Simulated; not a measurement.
Level of theory: DFT PBE, scalar-relativistic, plane waves, PAW. Settings: cutoff 420 eV, Γ-centred meshes no coarser than 0.19 Å⁻¹ for metals and 0.3 Å⁻¹ for insulators (2π included), Gaussian smearing.

Temperature and zero-point effects are left out. Only the structures computed here compete, so a lower one can exist. The k mesh leaves about 4 meV/atom of noise in metals. Weakly bound directions are ill-defined at this level, which has no dispersion term (BiBr3 C2/m). Spin–orbit coupling is left out. No run is spin-polarised.

5 distinct structures were compared, and 2 of them are shown here.

Problem. Which of these relaxed structures of BiBr3 is the lowest in energy?
A.

```cif
data_structure
_symmetry_space_group_name_H-M 'C2/m'
_symmetry_Int_Tables_number 12
_cell_length_a 7.3964
_cell_length_b 12.8287
_cell_length_c 7.7003
_cell_angle_alpha 90.000
_cell_angle_beta 108.285
_cell_angle_gamma 90.000
_cell_volume 693.75
loop_
_atom_site_label
_atom_site_type_symbol
_atom_site_symmetry_multiplicity
_atom_site_Wyckoff_symbol
_atom_site_fract_x
_atom_site_fract_y
_atom_site_fract_z
_atom_site_occupancy
Bi1 Bi 4 g 0.00000 0.16629 0.00000 1
Br1 Br 4 i 0.21338 0.00000 0.23152 1
Br2 Br 8 j 0.75433 0.18029 0.22898 1
```

B.

```cif
data_structure
_symmetry_space_group_name_H-M 'Fm-3m'
_symmetry_Int_Tables_number 225
_cell_length_a 7.5142
_cell_length_b 7.5142
_cell_length_c 7.5142
_cell_angle_alpha 90.000
_cell_angle_beta 90.000
_cell_angle_gamma 90.000
_cell_volume 424.28
loop_
_atom_site_label
_atom_site_type_symbol
_atom_site_symmetry_multiplicity
_atom_site_Wyckoff_symbol
_atom_site_fract_x
_atom_site_fract_y
_atom_site_fract_z
_atom_site_occupancy
Bi1 Bi 4 a 0.00000 0.00000 0.00000 1
Br1 Br 4 b 0.50000 0.00000 0.00000 1
Br2 Br 8 c 0.25000 0.75000 0.75000 1
```

Solution. A. The C2/m (No. 12) one; the other lies 580 meV/atom higher.

Timing: 8 of the runs behind this (PBE cell relaxation; inputs of 4 to 16 atoms) took 11 s to 6.9 min of wall time each (median 27 s), on 1 to 4 threads of various AMD EPYC, Arm Neoverse and Intel Xeon processors (where recorded). Launch command of the longest: `dft run input.yaml --threads 1 --pin off --max-ram 2560MiB --backend cpu --events-out ev --progress --plain --runs-dir out`. Some hosts were shared, and the program was a development build.
